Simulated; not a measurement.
# ZrTiN2 (R-3m): equation of state

How stiff is ZrTiN2 in PBE, and what volume does it want? The cell is scaled to several volumes.

All numbers are computed with an electronic-structure code; they aren't measurements. Logs are shortened: lines on timing, memory, paths and dates and some standing lists are left out, and cuts for length are marked.

### 1 The crystal as given

The structure is trigonal, space group R-3m (No. 166). The conventional cell has a = 3.148 Å, b = 3.148 Å, c = 15.354 Å, α = 90.00°, β = 90.00°, γ = 120.00°. Around Zr (site symmetry -3m) lie 6 N at 2.28 Å. Around Ti (site symmetry -3m) lie 6 N at 2.17 Å. N (site symmetry 3m) is surrounded by 3 Ti at 2.17 Å and 3 Zr at 2.28 Å.

The cell comes from a database or a generator and needn't be the stable form of this composition.

### 2 Single point, PBE, 10.32 Å³/atom (volume scaled by 0.94)

Contents of input.yaml:

```yaml
crystal:
  lattice:
    - [1.5417824531, 0.8901485143, 5.0136704097]
    - [-1.5417824531, 0.8901485143, 5.0136704097]
    - [0.0, -1.7802970287, 5.0136704097]
  atoms:
    - { symbol: Zr, position: [0.5, 0.5, 0.5] }
    - { symbol: Ti, position: [0.0, 0.0, 0.0] }
    - { symbol: "N", position: [0.256326, 0.256326, 0.256326] }
    - { symbol: "N", position: [0.743674, 0.743674, 0.743674] }
hamiltonian:
  xc: pbe
  pseudopotentials: { kind: paw }
kpoints:
  mp_grid: { grid: [10, 10, 10] }
scf:
  occupations: { method: fermi_dirac, width: 0.05 }
output:
  forces: true
  stress: true
  eigenvalues: true
  write_density: true
  write_potential: true
  elf: true
  volumetric_format: npy
```

Potentials or basis: built-in PAW.

On the command line:

```bash
$ dft run input.yaml --threads 2 --pin off --max-ram 5120MiB --backend cpu --events-out ev --progress --plain --runs-dir out
```

The log of the run:

```text
Warning: RAYON_NUM_THREADS=2 ignored (pool sized by the plan → 2); use --threads N
basis.fft_grid_basis auto: the FFT boxes are laid along the combinations [[1, -1, 0], [0, 1, 0], [0, -1, 1]] of the cell's own vectors, 3.084, 5.320 and 3.084 Å long. The dense box has 24×36×24 points. Along the cell's own vectors, as sized, it would have 36×36×36, 2.25 times as many. Of the 12 symmetry operations that the crystal satisfies within crystal.symmetry.tolerance (time reversal apart; of a slab, those that keep its plane) the dense box along the cell's own vectors carries 12, and the one as laid loses 8 of those. basis.fft_grid_basis: typed keeps the cell's own vectors: state it where this run's energies or levels are differenced outside the engine with another run's, or held beside a run that keeps those vectors. Those combinations have planes normal to reciprocal vector 3, as the cell's own vectors have. Each planar average written beside output.write_density, output.write_potential has a row for each plane of the box: 24. The volumetric files lie along those combinations, not along the cell's own vectors: a cube or XSF file states them, and fields.json those of NumPy files.
Engine: dft, aarch64-unknown-linux-gnu
Pseudopotentials: kind: paw
Pseudopotential: Zr, paw, valence charge 12, recommended cutoff 420 eV (normal), Zr.paw
Pseudopotential: Ti, paw, valence charge 12, recommended cutoff 420 eV (normal), Ti.paw
Pseudopotential: N, paw, valence charge 5, recommended cutoff 420 eV (normal), N.paw
Functional definition: PBE
  parameter kappa = 0.804
  parameter beta = 0.06672455060314922
  exchange = pbe_x(kappa = kappa, mu = beta*pi^2/3)
  correlation = pbe_c(beta = beta)
Crystal: 4 atoms, lattice volume = 41.285 Å³
Basis set: ecut = 420 eV, 821 PW (Γ), FFT grids on a1−a2, a2, −a2+a3, exchange–correlation on 48×72×48 points (8 copies of the dense FFT grid, shifted against one another)
Bands: 21, of which v1, the nominal top of the filled ones, is band 17 counted from 1 (16 counted from 0)
Symmetry: 12 space group operations
Space group: R-3m (ITA 166), of the structure as read, at distance tolerance 3.5e-5 Å
k-points: 116 of 1000
Non-local potential: Zr, projectors of the file, l = 0: 3, l = 1: 2, l = 2: 2, l = 3: 2
Non-local potential: Ti, projectors of the file, l = 0: 3, l = 1: 2, l = 2: 3, l = 3: 1
Non-local potential: N, projectors of the file, l = 0: 2, l = 1: 2, l = 2: 1
PAW form: soft (Blöchl's): semilocal exchange-correlation on the pseudo side does not see the compensation charge
PAW one-centre angular grid: Zr, 590 points (default); XC on 64 Gauss nodes
PAW one-centre angular grid: Ti, 590 points (default); XC on 64 Gauss nodes
PAW one-centre angular grid: N, 110 points (default); XC on 64 Gauss nodes
Initial density: superposition of atomic densities (neutral atoms: chi_scale 0, normalization atom), corrected by the library's trained network
Initial wavefunctions: pseudopotential atomic-orbital guess
Functional: x = pbe(κ = 0.804, μ = 0.2195149727645171), c = pbe(β = 0.06672455060314922)
SCF iter   1: F=—  HF=-7458.140455 eV  |F-HF|=—  |Δ(HF+E_count)|=         —  Δρ=2.83e-3  dr2=7.96e-3  ethr=1.77e-3  ⟨swp⟩=4.8  Hψ=10455  notcnv=0
preconditioner: auto → Kerker (q_TF=auto, 2.641 Å⁻¹)  [metal: Δε(μ)=0.020 eV  Ē_g=13.827 eV  σ=0.050 eV  W_gap=0.10  n_scr=16 (ndim 8)  ℏωp=28.3 eV  f_vac=0.000  D(μ)=1.19/eV (n_scr^D=2)]
SCF iter   2: F=—  HF=-7458.139250 eV  |F-HF|=—  |Δ(HF+E_count)|=   1.20e-3  Δρ=1.60e-3  dr2=2.75e-3  ethr=2.34e-5  ⟨swp⟩=1.1  Hψ=3384  notcnv=0
SCF iter   3: F=—  HF=-7458.139012 eV  |F-HF|=—  |Δ(HF+E_count)|=   2.38e-4  Δρ=2.83e-4  dr2=4.98e-5  ethr=8.09e-6  ⟨swp⟩=2.1  Hψ=2861  notcnv=0
SCF iter   4: F=—  HF=-7458.138967 eV  |F-HF|=—  |Δ(HF+E_count)|=   4.49e-5  Δρ=8.03e-5  dr2=5.06e-6  ethr=1.46e-7  ⟨swp⟩=2.0  Hψ=3226  notcnv=0
SCF iter   5: F=—  HF=-7458.138966 eV  |F-HF|=—  |Δ(HF+E_count)|=   7.88e-7  Δρ=2.15e-5  dr2=2.59e-7  ethr=1.49e-8  ⟨swp⟩=2.0  Hψ=3277  notcnv=0
SCF iter   6: F=-7458.138966 eV  HF=-7458.138966 eV  |F-HF|=6.01e-9  |Δ(HF+E_count)|=   5.02e-8  Δρ=5.46e-6  dr2=1.29e-8  ethr=2.94e-10  ⟨swp⟩=8.2  Hψ=14695  notcnv=0
SCF 1 converged in 6 iterations: F = -7458.138966 eV  dr2 = 1.29e-8
SCF converged after 6 iterations
Free energy (F): -7458.138966 eV
Harris-Foulkes:  -7458.138966 eV  (|F-HF|=6.01e-9)
Internal energy: -7458.128490 eV  (E = F + TS)
E sigma→0 (E₀):  -7458.133728 eV
Entropy (-TS):   -0.010476 eV (-2.619 meV/atom)
Fermi energy:    18.244835 eV
--- Per-component energies (eV) ---
  E_band       = -88.616160
  E_kinetic    = 880.417375
  E_local      = -1380.691080  (includes V_loc(G=0)·N_el)
  E_nonlocal   = 174.828544
  E_hartree    = 499.505565
  E_xc         = -385.933546
  E_vxc        = -474.709793  (∫ρ·V_xc dr)
  E_paw        = -4254.923052  (= ΣΔE_a)
  E_vpaw       = -287.474377  (= ΣTr[D̂ρ^β])
  E_aug_tail   = 0.000308  (compensation charges beyond the density's cutoff)
  E_ewald      = -2991.332604
  E_smearing   = -0.010476  (= −TS)
  E_closure    = 0.000000  (closes the sum)
  Σ components = -7458.138966   (vs F -7458.138966, Δ=0.00e0)
--- Forces (eV/Å), atoms counted from 1 ---
  atom   1  Zr    -0.00000000     0.00000000    -0.00000000
  atom   2  Ti     0.00000000    -0.00000000    -0.00000000
  atom   3  N      0.00000000     0.00000000    -0.04842258
  atom   4  N     -0.00000000    -0.00000000     0.04842258
  max |Σ_I F_I| component: 1.39e-17 eV/Å
--- Stress (GPa, compression-positive) ---
       14.381673       0.000000      -0.000000
        0.000000      14.381673      -0.000000
       -0.000000      -0.000000      15.323103
  P = ⅓ Tr σ = 14.6955 GPa (146.955 kbar)
--- Band table (eV; the first three rows and the last of 116) ---
  k-point 0: bands = ["-39.5003", "-31.0367", "-15.8696", "-15.6252", "-15.6252", "-9.4253", "-8.6144", "-8.6144", "1.4043", "4.0633", "10.2530", "12.4748", "12.4748", "15.8606", "15.8606", "15.9459", "17.7040", "17.7040", "17.7309", "19.3094", "19.3094"]
  k-point 1: bands = ["-39.4957", "-31.0207", "-15.8592", "-15.6632", "-15.6333", "-9.3987", "-8.7552", "-8.6419", "1.5999", "3.9096", "10.5160", "12.5732", "12.6106", "14.8213", "15.4487", "15.4526", "17.6285", "18.1856", "18.2309", "19.5563", "19.9569"]
  k-point 2: bands = ["-39.4838", "-30.9786", "-15.8323", "-15.7612", "-15.6542", "-9.3283", "-9.1055", "-8.7130", "2.0879", "3.5787", "11.1130", "12.8184", "12.8704", "13.2532", "14.6231", "14.7847", "17.4518", "18.9998", "19.1533", "19.6726", "20.1659"]
  k-point 115: bands = ["-39.5000", "-31.0382", "-15.8437", "-15.6252", "-15.6252", "-9.5051", "-8.6153", "-8.6153", "2.6112", "2.6436", "12.5327", "12.7018", "13.5165", "13.5165", "13.8110", "13.8110", "18.6234", "18.6234", "18.8256", "19.0765", "19.6597"]
```

It took 3 s on 2 threads of Arm Neoverse V2, shared host; peak memory 0.4 GiB.

What came out:

```
Free energy            : -7458.1390 eV
Pressure               : 14.7 GPa
Largest force          : 0.048 eV/Å
Band gap on the k mesh : none (metal or under the smearing width)
```

Caveat: the pressure holds a Pulay correction of +0.4 GPa for the finite cutoff.

### 3 Single point, PBE, 10.54 Å³/atom (volume scaled by 0.96)

Edit input.yaml of step 2 so:

```diff
@@ -2,5 +2,5 @@
   lattice:
-    - [1.5417824531, 0.8901485143, 5.0136704097]
-    - [-1.5417824531, 0.8901485143, 5.0136704097]
-    - [0.0, -1.7802970287, 5.0136704097]
+    - [1.5526404338, 0.8964173724, 5.0489791111]
+    - [-1.5526404338, 0.8964173724, 5.0489791111]
+    - [0.0, -1.7928347448, 5.0489791111]
   atoms:
```

Potentials or basis: built-in PAW.

On the command line:

```bash
$ dft run input.yaml --threads 2 --pin off --max-ram 5120MiB --backend cpu --events-out ev --progress --plain --runs-dir out
```

Run time: 3 s. Hardware: 2 threads of Arm Neoverse V2, shared host; peak memory 0.4 GiB.

Results (log left out):

* Free energy: -7458.2015 eV
* Pressure: 8.2 GPa
* Largest force: 0.104 eV/Å
* Band gap on the k mesh: none (metal or under the smearing width)

Caveat: the pressure holds a Pulay correction of +0.4 GPa for the finite cutoff.

### 4 Single point, PBE, 10.76 Å³/atom (volume scaled by 0.98)

Edit input.yaml of step 3 so:

```diff
@@ -2,5 +2,5 @@
   lattice:
-    - [1.5526404338, 0.8964173724, 5.0489791111]
-    - [-1.5526404338, 0.8964173724, 5.0489791111]
-    - [0.0, -1.7928347448, 5.0489791111]
+    - [1.5633486372, 0.9025997565, 5.0838007571]
+    - [-1.5633486372, 0.9025997565, 5.0838007571]
+    - [0.0, -1.8051995131, 5.0838007571]
   atoms:
@@ -21,5 +21 @@
   eigenvalues: true
-  write_density: true
-  write_potential: true
-  elf: true
-  volumetric_format: npy
```

On the command line:

```bash
$ dft run input.yaml --threads 2 --pin off --max-ram 5120MiB --backend cpu --events-out ev --progress --plain --runs-dir out
```

Run time: 2.1 s. Hardware: 2 threads of Arm Neoverse V2, shared host; peak memory 0.4 GiB.

Results (log left out):

```
Free energy            : -7458.2305 eV
Pressure               : 2.4 GPa
Largest force          : 0.156 eV/Å
Band gap on the k mesh : none (metal or under the smearing width)
```

Caveat: the pressure holds a Pulay correction of +0.4 GPa for the finite cutoff.

### 5 Single point, PBE, 10.98 Å³/atom

Edit input.yaml of step 4 so:

```diff
@@ -2,5 +2,5 @@
   lattice:
-    - [1.5633486372, 0.9025997565, 5.0838007571]
-    - [-1.5633486372, 0.9025997565, 5.0838007571]
-    - [0.0, -1.8051995131, 5.0838007571]
+    - [1.5739121241, 0.9086985885, 5.1181518042]
+    - [-1.5739121241, 0.9086985885, 5.1181518042]
+    - [0.0, -1.8173971771, 5.1181518042]
   atoms:
@@ -21 +21,5 @@
   eigenvalues: true
+  write_density: true
+  write_potential: true
+  elf: true
+  volumetric_format: npy
```

On the command line:

```bash
$ dft run input.yaml --threads 2 --pin off --max-ram 5120MiB --backend cpu --events-out ev --progress --plain --runs-dir out
```

Run time: 3.1 s. Hardware: 2 threads of Arm Neoverse V2, shared host; peak memory 0.4 GiB.

It converged, with:

```yaml
Free_energy: -7458.2293 eV
Pressure: -2.8 GPa
Largest_force: 0.203 eV/Å
Band_gap_on_the_k_mesh: none (metal or under the smearing width)
```

Caveat: the pressure holds a Pulay correction of +0.4 GPa for the finite cutoff.

### 6 Single point, PBE, 11.20 Å³/atom (volume scaled by 1.02)

Edit input.yaml of step 5 so:

```diff
@@ -2,5 +2,5 @@
   lattice:
-    - [1.5739121241, 0.9086985885, 5.1181518042]
-    - [-1.5739121241, 0.9086985885, 5.1181518042]
-    - [0.0, -1.8173971771, 5.1181518042]
+    - [1.584335687, 0.9147166353, 5.1520478371]
+    - [-1.584335687, 0.9147166353, 5.1520478371]
+    - [0.0, -1.8294332708, 5.1520478371]
   atoms:
@@ -21,5 +21 @@
   eigenvalues: true
-  write_density: true
-  write_potential: true
-  elf: true
-  volumetric_format: npy
```

Potentials or basis: built-in PAW.

On the command line:

```bash
$ dft run input.yaml --threads 2 --pin off --max-ram 5120MiB --backend cpu --events-out ev --progress --plain --runs-dir out
```

Wall time 2.1 s (2 threads of Arm Neoverse V2, shared host); peak memory 0.4 GiB.

It converged, with:

```
Free energy            : -7458.2010 eV
Pressure               : -7.5 GPa
Largest force          : 0.246 eV/Å
Band gap on the k mesh : none (metal or under the smearing width)
```

Caveat: the pressure holds a Pulay correction of +0.4 GPa for the finite cutoff.

### 7 Single point, PBE, 11.42 Å³/atom (volume scaled by 1.04)

Edit input.yaml of step 6 so:

```diff
@@ -2,5 +2,5 @@
   lattice:
-    - [1.584335687, 0.9147166353, 5.1520478371]
-    - [-1.584335687, 0.9147166353, 5.1520478371]
-    - [0.0, -1.8294332708, 5.1520478371]
+    - [1.5946238693, 0.9206565202, 5.1855036306]
+    - [-1.5946238693, 0.9206565202, 5.1855036306]
+    - [0.0, -1.8413130405, 5.1855036306]
   atoms:
@@ -21 +21,5 @@
   eigenvalues: true
+  write_density: true
+  write_potential: true
+  elf: true
+  volumetric_format: npy
```

On the command line:

```bash
$ dft run input.yaml --threads 2 --pin off --max-ram 5120MiB --backend cpu --events-out ev --progress --plain --runs-dir out
```

Wall time 3.2 s (2 threads of Arm Neoverse V2, shared host); peak memory 0.41 GiB.

The run converged. Its results:

```
Free energy            : -7458.1484 eV
Pressure               : -11.7 GPa
Largest force          : 0.285 eV/Å
Band gap on the k mesh : none (metal or under the smearing width)
```

Caveat: the pressure holds a Pulay correction of +0.4 GPa for the finite cutoff.

### 8 Single point, PBE, 11.64 Å³/atom (volume scaled by 1.06)

Edit input.yaml of step 7 so:

```diff
@@ -2,5 +2,5 @@
   lattice:
-    - [1.5946238693, 0.9206565202, 5.1855036306]
-    - [-1.5946238693, 0.9206565202, 5.1855036306]
-    - [0.0, -1.8413130405, 5.1855036306]
+    - [1.6047809831, 0.9265207326, 5.2185332067]
+    - [-1.6047809831, 0.9265207326, 5.2185332067]
+    - [0.0, -1.8530414652, 5.2185332067]
   atoms:
@@ -21,5 +21 @@
   eigenvalues: true
-  write_density: true
-  write_potential: true
-  elf: true
-  volumetric_format: npy
```

On the command line:

```bash
$ dft run input.yaml --threads 2 --pin off --max-ram 5120MiB --backend cpu --events-out ev --progress --plain --runs-dir out
```

It took 2.2 s on 2 threads of Arm Neoverse V2, shared host; peak memory 0.41 GiB.

Results (log left out):

- Free energy: -7458.0740 eV
- Pressure: -15.4 GPa
- Largest force: 0.321 eV/Å
- Band gap on the k mesh: none (metal or under the smearing width)

Caveat: the pressure holds a Pulay correction of +0.4 GPa for the finite cutoff.

### 9 Equation of state, PBE

Potentials or basis: built-in PAW.

This step only gathers the single runs of the series.

What came out:

```
Equilibrium volume                        : 10.86 Å³/atom
Bulk modulus at fixed shape and positions : 259 GPa
Pressure derivative of the bulk modulus   : 4.3
```

Energy against volume, from the lowest point:
| volume (Å³/atom) | energy (meV/atom) |
| --- | --- |
| 10.321 | 22.88 |
| 10.541 | 7.25 |
| 10.760 | 0.00 |
| 10.980 | 0.29 |
| 11.200 | 7.36 |
| 11.419 | 20.51 |
| 11.639 | 39.13 |

Caveat: the cell was scaled at fixed shape and fractional positions, which overstates the stiffness of a crystal with free parameters, most of all of layers and chains.
